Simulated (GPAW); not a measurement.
# ZrN (Fm-3m) in GPAW: notebook

One crystal, ZrN, is run at these levels: vdW-DF2, PBE, BLYP+D3(BJ); tasks: equation of state.

All numbers are computed with GPAW 26.7.0; they aren't measurements. Logs are shortened: lines on timing, memory, paths and dates and some standing lists are left out, and cuts for length are marked. The log counts tension as positive stress, the text compression.

### Step 1. The structure

The structure is cubic, space group Fm-3m (No. 225). The conventional cell has a = 4.600 Å, b = 4.600 Å, c = 4.600 Å, α = 90.00°, β = 90.00°, γ = 90.00°. Around Zr (site symmetry m-3m) lie 6 N at 2.30 Å. N (site symmetry m-3m) has 6 Zr at 2.30 Å as nearest neighbours.

### Step 2. Equation of state, vdW-DF2

File run.py:

```python
import spglib
from ase import Atoms
from ase.eos import EquationOfState
from ase.io import Trajectory, read
from ase.units import GPa
from gpaw import GPAW, PW

atoms = read('ZrN.cif')
cell, positions, numbers = spglib.find_primitive(
    (atoms.cell[:], atoms.get_scaled_positions(), atoms.numbers), symprec=1e-4)
atoms = Atoms(numbers, cell=cell, scaled_positions=positions, pbc=True)

traj = Trajectory('eos.traj', 'w')
volumes, energies = [], []
for x in [0.94, 0.96, 0.98, 1.0, 1.02, 1.04, 1.06]:
    a = atoms.copy()
    a.set_cell(atoms.cell * x**(1 / 3), scale_atoms=True)
    calc = GPAW(mode=PW(800),
                xc={'name': 'vdW-DF2', 'backend': 'libvdwxc'},
                kpts={'size': (8, 8, 8), 'gamma': True},
                occupations={'name': 'fermi-dirac', 'width': 0.05},
                nbands=19,
                convergence={'density': 1e-05, 'energy': 1e-05},
                maxiter=150,
                txt=f'eos-{x:.2f}.txt')
    a.calc = calc
    energies.append(a.get_potential_energy(force_consistent=True))
    volumes.append(a.get_volume())
    calc.write(f'eos-{x:.2f}.gpw')
    traj.write(a)
    print(f'{x:.2f} {volumes[-1]:10.4f} A^3 {energies[-1]:14.6f} eV', flush=True)

v0, e0, B = EquationOfState(volumes, energies, eos='birchmurnaghan').fit()
print(f'V0 = {v0:.4f} A^3, E0 = {e0:.6f} eV, B0 = {B / GPa:.2f} GPa')
```

File ZrN.cif:

```cif
data_ZrN
_cell_length_a 4.60000000
_cell_length_b 4.60000000
_cell_length_c 4.60000000
_cell_angle_alpha 90.00000000
_cell_angle_beta 90.00000000
_cell_angle_gamma 90.00000000
_space_group_name_H-M_alt 'Fm-3m'
_space_group_name_Hall '-F 4 2 3'
_space_group_IT_number 225
loop_
_space_group_symop_operation_xyz
'x,y,z'
'-x,-y,-z'
'-y,x,z'
'y,-x,-z'
'-x,-y,z'
'x,y,-z'
'y,-x,z'
'-y,x,-z'
'x,-y,-z'
'-x,y,z'
'-y,-x,-z'
'y,x,z'
'-x,y,-z'
'x,-y,z'
'y,x,-z'
'-y,-x,z'
'z,x,y'
'-z,-x,-y'
'z,-y,x'
'-z,y,-x'
'z,-x,-y'
'-z,x,y'
'z,y,-x'
'-z,-y,x'
'-z,x,-y'
'z,-x,y'
'-z,-y,-x'
'z,y,x'
'-z,-x,y'
'z,x,-y'
'-z,y,x'
'z,-y,-x'
'y,z,x'
'-y,-z,-x'
'x,z,-y'
'-x,-z,y'
'-y,z,-x'
'y,-z,x'
'-x,z,y'
'x,-z,-y'
'-y,-z,x'
'y,z,-x'
'-x,-z,-y'
'x,z,y'
'y,-z,-x'
'-y,z,x'
'x,-z,y'
'-x,z,-y'
'x,y+1/2,z+1/2'
'-x,-y+1/2,-z+1/2'
'-y,x+1/2,z+1/2'
'y,-x+1/2,-z+1/2'
[... 63 lines left out ...]
'-z+1/2,y,-x+1/2'
'z+1/2,-x,-y+1/2'
'-z+1/2,x,y+1/2'
'z+1/2,y,-x+1/2'
'-z+1/2,-y,x+1/2'
'-z+1/2,x,-y+1/2'
'z+1/2,-x,y+1/2'
'-z+1/2,-y,-x+1/2'
'z+1/2,y,x+1/2'
'-z+1/2,-x,y+1/2'
'z+1/2,x,-y+1/2'
'-z+1/2,y,x+1/2'
'z+1/2,-y,-x+1/2'
'y+1/2,z,x+1/2'
'-y+1/2,-z,-x+1/2'
'x+1/2,z,-y+1/2'
'-x+1/2,-z,y+1/2'
'-y+1/2,z,-x+1/2'
'y+1/2,-z,x+1/2'
'-x+1/2,z,y+1/2'
'x+1/2,-z,-y+1/2'
'-y+1/2,-z,x+1/2'
'y+1/2,z,-x+1/2'
'-x+1/2,-z,-y+1/2'
'x+1/2,z,y+1/2'
'y+1/2,-z,-x+1/2'
'-y+1/2,z,x+1/2'
'x+1/2,-z,y+1/2'
'-x+1/2,z,-y+1/2'
'x+1/2,y+1/2,z'
'-x+1/2,-y+1/2,-z'
'-y+1/2,x+1/2,z'
'y+1/2,-x+1/2,-z'
'-x+1/2,-y+1/2,z'
'x+1/2,y+1/2,-z'
'y+1/2,-x+1/2,z'
'-y+1/2,x+1/2,-z'
'x+1/2,-y+1/2,-z'
'-x+1/2,y+1/2,z'
'-y+1/2,-x+1/2,-z'
'y+1/2,x+1/2,z'
'-x+1/2,y+1/2,-z'
'x+1/2,-y+1/2,z'
'y+1/2,x+1/2,-z'
'-y+1/2,-x+1/2,z'
'z+1/2,x+1/2,y'
'-z+1/2,-x+1/2,-y'
'z+1/2,-y+1/2,x'
'-z+1/2,y+1/2,-x'
'z+1/2,-x+1/2,-y'
'-z+1/2,x+1/2,y'
'z+1/2,y+1/2,-x'
'-z+1/2,-y+1/2,x'
'-z+1/2,x+1/2,-y'
'z+1/2,-x+1/2,y'
'-z+1/2,-y+1/2,-x'
'z+1/2,y+1/2,x'
'-z+1/2,-x+1/2,y'
'z+1/2,x+1/2,-y'
'-z+1/2,y+1/2,x'
'z+1/2,-y+1/2,-x'
'y+1/2,z+1/2,x'
'-y+1/2,-z+1/2,-x'
'x+1/2,z+1/2,-y'
'-x+1/2,-z+1/2,y'
'-y+1/2,z+1/2,-x'
'y+1/2,-z+1/2,x'
'-x+1/2,z+1/2,y'
'x+1/2,-z+1/2,-y'
'-y+1/2,-z+1/2,x'
'y+1/2,z+1/2,-x'
'-x+1/2,-z+1/2,-y'
'x+1/2,z+1/2,y'
'y+1/2,-z+1/2,-x'
'-y+1/2,z+1/2,x'
'x+1/2,-z+1/2,y'
'-x+1/2,z+1/2,-y'
loop_
_atom_site_label
_atom_site_type_symbol
_atom_site_symmetry_multiplicity
_atom_site_Wyckoff_symbol
_atom_site_fract_x
_atom_site_fract_y
_atom_site_fract_z
_atom_site_occupancy
Zr1 Zr 4 b 0.5000000000 0.0000000000 0.0000000000 1
N1 N 4 a 0.0000000000 0.0000000000 0.0000000000 1
```

Potentials or basis: GPAW PAW data sets (gpaw-data 1.2.1), pw.

The run is started by

```console
$ OMP_NUM_THREADS=1 python run.py
```

Log:

```text
__  _  _
 | _ |_)|_||  |
 |__||  | ||/\| - 26.7.0

Input parameters:
  mode=PW(ecut=800.0),
  convergence={'density': 1e-05, 'energy': 1e-05},
  kpts=MonkhorstPack(size=(8, 8, 8), gamma=True),
  maxiter=150,
  nbands=19,
  occupations=Occupations(name='fermi-dirac', width=0.05),
  xc=XC(name='vdW-DF2', backend='libvdwxc')

Diagonalizing LCAO Hamiltonian
Converting LCAO to pw mode

              Zr

       N

Atoms  # Å, Bohr magnetons
|   | symbol |        x |        y |        z |    initial magnetic moments |
|---|--------|----------|----------|----------|-----------------------------|
| 0 |     Zr | 2.253048 | 2.253048 | 2.253048 | ( 0.0000,  0.0000,  0.0000) |
| 1 |      N | 0.000000 | 0.000000 | 0.000000 | ( 0.0000,  0.0000,  0.0000) |

Unit cell  # Å
| periodic |        x |        y |        z |  lengths |    angles |
|----------|----------|----------|----------|----------|-----------|
|      yes | 0.000000 | 2.253048 | 2.253048 | 3.186291 | 60.000000 |
|      yes | 2.253048 | 0.000000 | 2.253048 | 3.186291 | 60.000000 |
|      yes | 2.253048 | 2.253048 | 0.000000 | 3.186291 | 60.000000 |

Number of symmetries: 48
Symmetry operations  # r_c * U_cc + t_c -> r_c
|    | kind |            matrix            |
|----|------|------------------------------|
|  0 |  σ   |  1, 0, 0,  1, 0,-1,  1,-1, 0 |
|  1 |  C2  |  1, 0, 0,  1,-1, 0,  1, 0,-1 |
|  2 |  E   |  1, 0, 0,  0, 1, 0,  0, 0, 1 |
|  3 |  σ   |  1, 0, 0,  0, 0, 1,  0, 1, 0 |
|  4 |  C4  |  1, 0,-1,  1, 0, 0,  1,-1, 0 |
|  5 |  S6  |  1, 0,-1,  1,-1, 0,  1, 0, 0 |
|  6 |  σ   |  1, 0,-1,  0, 1,-1,  0, 0,-1 |
|  7 |  C3  |  1, 0,-1,  0, 0,-1,  0, 1,-1 |
|  8 |  S6  |  1,-1, 0,  1, 0, 0,  1, 0,-1 |
|  9 |  C4  |  1,-1, 0,  1, 0,-1,  1, 0, 0 |
| 10 |  C3  |  1,-1, 0,  0,-1, 1,  0,-1, 0 |
| 11 |  σ   |  1,-1, 0,  0,-1, 0,  0,-1, 1 |
| 12 |  σ   |  0, 1, 0,  1, 0, 0,  0, 0, 1 |
| 13 |  C4  |  0, 1, 0,  0, 1,-1, -1, 1, 0 |
| 14 |  C3  |  0, 1, 0,  0, 0, 1,  1, 0, 0 |
| 15 |  S6  |  0, 1, 0, -1, 1, 0,  0, 1,-1 |
| 16 |  C2  |  0, 1,-1,  1, 0,-1,  0, 0,-1 |
| 17 |  σ   |  0, 1,-1,  0, 1, 0, -1, 1, 0 |
| 18 |  S4  |  0, 1,-1,  0, 0,-1,  1, 0,-1 |
| 19 |  C4  |  0, 1,-1, -1, 1, 0,  0, 1, 0 |
| 20 |  C3  |  0, 0, 1,  1, 0, 0,  0, 1, 0 |
| 21 |  σ   |  0, 0, 1,  0, 1, 0,  1, 0, 0 |
| 22 |  S6  |  0, 0, 1,  0,-1, 1, -1, 0, 1 |
| 23 |  C4  |  0, 0, 1, -1, 0, 1,  0,-1, 1 |
| 24 |  S4  |  0, 0,-1,  1, 0,-1,  0, 1,-1 |
| 25 |  C3  |  0, 0,-1,  0, 1,-1,  1, 0,-1 |
| 26 |  C2  |  0, 0,-1,  0,-1, 0, -1, 0, 0 |
| 27 |  S6  |  0, 0,-1, -1, 0, 0,  0,-1, 0 |
| 28 |  S4  |  0,-1, 1,  1,-1, 0,  0,-1, 0 |
| 29 |  C4  |  0,-1, 1,  0, 0, 1, -1, 0, 1 |
| 30 |  C2  |  0,-1, 1,  0,-1, 0,  1,-1, 0 |
| 31 |  σ   |  0,-1, 1, -1, 0, 1,  0, 0, 1 |
| 32 |  C3  |  0,-1, 0,  1,-1, 0,  0,-1, 1 |
| 33 |  S6  |  0,-1, 0,  0, 0,-1, -1, 0, 0 |
| 34 |  S4  |  0,-1, 0,  0,-1, 1,  1,-1, 0 |
| 35 |  C2  |  0,-1, 0, -1, 0, 0,  0, 0,-1 |
| 36 |  C2  | -1, 1, 0,  0, 1, 0,  0, 1,-1 |
| 37 |  S6  | -1, 1, 0,  0, 1,-1,  0, 1, 0 |
| 38 |  S4  | -1, 1, 0, -1, 0, 1, -1, 0, 0 |
| 39 |  C3  | -1, 1, 0, -1, 0, 0, -1, 0, 1 |
| 40 |  S6  | -1, 0, 1,  0, 0, 1,  0,-1, 1 |
| 41 |  C2  | -1, 0, 1,  0,-1, 1,  0, 0, 1 |
| 42 |  C3  | -1, 0, 1, -1, 1, 0, -1, 0, 0 |
| 43 |  S4  | -1, 0, 1, -1, 0, 0, -1, 1, 0 |
| 44 |  C2  | -1, 0, 0,  0, 0,-1,  0,-1, 0 |
| 45 |  i   | -1, 0, 0,  0,-1, 0,  0, 0,-1 |
| 46 |  σ   | -1, 0, 0, -1, 1, 0, -1, 0, 1 |
| 47 |  C2  | -1, 0, 0, -1, 0, 1, -1, 1, 0 |

BZ-sampling:
  Number of BZ points: 512
  Number of IBZ points: 29

  Monkhorst-Pack size: [8, 8, 8]
  Monkhorst-Pack shift: [0.0625, 0.0625, 0.0625]

K-points  # in reciprocal-cell coordinates
|     |                                coordinates |     weight |
|-----|--------------------------------------------|------------|
|   0 | (  0.00000000,   0.00000000,   0.00000000) | 0.00195312 |
|   1 | (  0.12500000,   0.12500000,   0.00000000) | 0.01171875 |
|   2 | (  0.12500000,   0.12500000,   0.12500000) | 0.01562500 |
|   3 | (  0.25000000,   0.12500000,   0.12500000) | 0.02343750 |
|   4 | (  0.25000000,   0.25000000,   0.00000000) | 0.01171875 |
|   5 | (  0.25000000,   0.25000000,   0.12500000) | 0.04687500 |
|   6 | (  0.25000000,   0.25000000,   0.25000000) | 0.01562500 |
|   7 | (  0.37500000,   0.25000000,  -0.37500000) | 0.04687500 |
|   8 | (  0.37500000,   0.25000000,   0.12500000) | 0.04687500 |
|   9 | (  0.37500000,   0.25000000,   0.25000000) | 0.04687500 |
| ... |                                            |            |
|  28 | (  0.50000000,   0.50000000,   0.50000000) | 0.00781250 |

Plane wave coefficients: 1211
Cutoff: 800.0 eV

Spin-components: 1 (collinear spins)
Bands:           19
Projectors:      11
Spin-degeneracy: 2
Datatype:        complex128

Parallelization:
  kpt:    1
  domain: 1
  band:   1

Density:
  Valence electrons: 17.0
  Components: 1
  Grid points: [21 21 21]
  Charge: 0.0  # |e|

Potential:
  Grid points: [21 21 21]

species:
  Zr:
    name:    Zirconium
    Z:       40.0
    valence: 12
    core:    28
    charge:  0.0  # [|e|]
    compensation charges:
      type: gauss
      rc: 0.40  # [Å]
      lmax: 2
    cutoffs:
      filter: 2.39  # [Å]
      core: 1.59  # [Å]
    projectors
    | kind |    occ | energy [eV] | rcut [Å] |
    |------|--------|-------------|----------|
    |   4s |  2.000 |     -54.478 |    1.323 |
    |   5s |  2.000 |      -4.438 |    1.323 |
    |   4p |  6.000 |     -32.467 |    1.334 |
    |   5p |  0.000 |      -1.470 |    1.334 |
    |   4d |  2.000 |      -3.600 |    1.244 |
    |    d |        |      23.611 |    1.244 |

    Using partial waves for Zr as LCAO basis

  N:
    name:    Nitrogen
    Z:       7.0
    valence: 5
    core:    2
    charge:  0.0  # [|e|]
    compensation charges:
      type: gauss
      rc: 0.18  # [Å]
      lmax: 2
    cutoffs:
      filter: 1.11  # [Å]
      core: 0.96  # [Å]
    projectors
    | kind |    occ | energy [eV] | rcut [Å] |
    |------|--------|-------------|----------|
    |   2s |  2.000 |     -18.583 |    0.603 |
    |   2p |  3.000 |      -7.089 |    0.529 |
    |    s |        |       8.629 |    0.603 |
    |    p |        |      20.123 |    0.529 |
    |    d |        |       0.000 |    0.577 |

    Using partial waves for N as LCAO basis

Reference energy: -99375.292739  # eV

eigensolver:
  PPCG
  Converge bands: occupied
  niter=2

density mixing:
  MSR1-Mixer
  Pratt-step length: 0.05
  Maximum mixing coefficient: 0.75
  Old densities: 10
  SVD Regularization: 0.005
  Good broyden scale: 1.0
  Trust region scale: 1.0
  Backstep threshold: 4.0
  History deletion threshold: 6.0
  Fourier metric: weight=20.0, sigma=0.015

occupation numbers:
  Fermi-Dirac:
    width: 0.0500  # eV

poisson solver:
  ecut: 6400.0  # eV

xc functional:
  name: vdW-DF2 with libvdwxc
  Mode: serial
  Semilocal: GGA_X_RPW86+LDA_C_PW with 2 nearest neighbor stencil
  Local blocksize: 42 x 42 x 42
  PAW datasets: PBE

convergence criteria:
- Maximum integral of absolute [dens]ity change: 1e-05 electrons / valence electron
- Maximum [total energy] change in last 3 cyles: 1e-05 eV / valence electron
- Maximum integral of absolute [eigenst]ate change: 4e-08 eV^2 / valence electron
maximum number of iterations: 150

SCF iterations
|iter     | |      energy | eigst |  dens |
|---------|-|-------------|-------|-------|
|iter:   1| | -115.405006 | +0.09 |       |
|iter:   2| | -114.508085 | -1.69 | -0.82 |
|iter:   3| | -112.583812 | -0.98 | -0.89 |
|iter:   4| | -112.581521 | -2.68 | -1.63 |
|iter:   5| | -112.591044 | -2.58 | -1.82 |
|iter:   6| | -112.590401 | -4.30 | -2.58 |
|iter:   7| | -112.590404 | -5.79 | -3.48 |
|iter:   8| | -112.590412c| -5.95 | -3.76 |
|iter:   9| | -112.590412c| -7.88c| -4.65 |
|iter:  10| | -112.590412c| -8.05c| -5.11c|

Converged in 10 steps
Energy contributions relative to reference atoms: (reference = -99375.292739)

Energy contributions:
  Kinetic:          31.184190
  Coulomb:         -30.089850
  Zero:              0.418916
  External:          0.000000
  Xc:             -114.099141
  Entropy:          -0.009054
  Spinorbit:         0.000000
  ----------------------------
  Free energy:    -112.594939
  Extrapolated:   -112.590412

dipole moment: (-11.170396, -11.170396, -11.170396)  # |e|*Ang

Fermi level: 13.934
Eigenvalues  # (at kpt = [0.000, 0.000, 0.000])
| band index |      eig [eV] | occ [0-2] |
|------------|---------------|-----------|
|          0 |       -35.999 |     2.000 |
|        ... |               |           |
|          3 |       -13.510 |     2.000 |
|          4 |        -2.536 |     2.000 |
|          5 |        11.098 |     2.000 |
|          6 |        11.098 |     2.000 |
|          7 |        11.098 |     2.000 |
|          8 |        13.509 |     2.000 |
[... 8 lines left out ...]
|         17 |        37.402 |     0.000 |
|         18 |        39.739 |     0.000 |

No gap
No difference between direct/indirect transitions
# Writing to eos-0.94.gpw (mode='')
```

It took 68 s on 1 thread of Intel Xeon 6975P-C (Granite Rapids), shared host; peak memory 0.36 GiB.

What came out:

- Equilibrium volume: 12.80 Å³/atom
- Bulk modulus: 218 GPa
- Pressure derivative of the bulk modulus: 4.2 (rough: it moves with the points fitted)

Energy against volume, from the lowest point:
```tsv
volume (Å³/atom)	energy (meV/atom)
11.437	120.09
11.680	78.46
11.924	45.88
12.167	23.11
12.410	8.36
12.654	0.85
12.897	0.00
```

Caveat: the PAW data sets were made with another functional, which shifts forces and pressure a little. Zero-point motion and thermal expansion aren't in these numbers.

### Step 3. Equation of state, PBE

run.py, as its differences from that of step 2:

```diff
@@ -1,3 +1 @@
-import spglib
-from ase import Atoms
 from ase.eos import EquationOfState
@@ -7,6 +5,3 @@
 
-atoms = read('ZrN.cif')
-cell, positions, numbers = spglib.find_primitive(
-    (atoms.cell[:], atoms.get_scaled_positions(), atoms.numbers), symprec=1e-4)
-atoms = Atoms(numbers, cell=cell, scaled_positions=positions, pbc=True)
+atoms = read('POSCAR')
 
@@ -18,3 +13,3 @@
     calc = GPAW(mode=PW(800),
-                xc={'name': 'vdW-DF2', 'backend': 'libvdwxc'},
+                xc='PBE',
                 kpts={'size': (8, 8, 8), 'gamma': True},
@@ -28,5 +23,6 @@
     volumes.append(a.get_volume())
+    p = -a.get_stress()[:3].mean() / GPa
     calc.write(f'eos-{x:.2f}.gpw')
     traj.write(a)
-    print(f'{x:.2f} {volumes[-1]:10.4f} A^3 {energies[-1]:14.6f} eV', flush=True)
+    print(f'{x:.2f} {volumes[-1]:10.4f} A^3 {energies[-1]:14.6f} eV {p:9.3f} GPa', flush=True)
```

File POSCAR:

```
ZrN
1.0
    0.0000000000      2.3000000000      2.3000000000
    2.3000000000      0.0000000000      2.3000000000
    2.3000000000      2.3000000000      0.0000000000
Zr N
1 1
Direct
    0.5000000000      0.5000000000      0.5000000000
    0.0000000000      0.0000000000      0.0000000000
```

Potentials or basis: GPAW PAW data sets (gpaw-data 1.2.1), pw.

The run is started by

```console
$ OMP_NUM_THREADS=1 python run.py
```

It took 63 s on 1 thread of Intel Xeon 6975P-C (Granite Rapids), shared host; peak memory 0.24 GiB.

The run converged. Its results:

```
Equilibrium volume                      : 12.07 Å³/atom
Bulk modulus                            : 250 GPa
Pressure derivative of the bulk modulus : 4.3 (rough: it moves with the points fitted)
```

Energy against volume, from the lowest point:
| volume (Å³/atom) | energy (meV/atom) |
| --- | --- |
| 11.437 | 27.40 |
| 11.680 | 9.59 |
| 11.924 | 0.63 |
| 12.167 | 0.00 |
| 12.410 | 6.73 |
| 12.654 | 19.96 |
| 12.897 | 39.12 |

(Continued in part 2 of 2.)
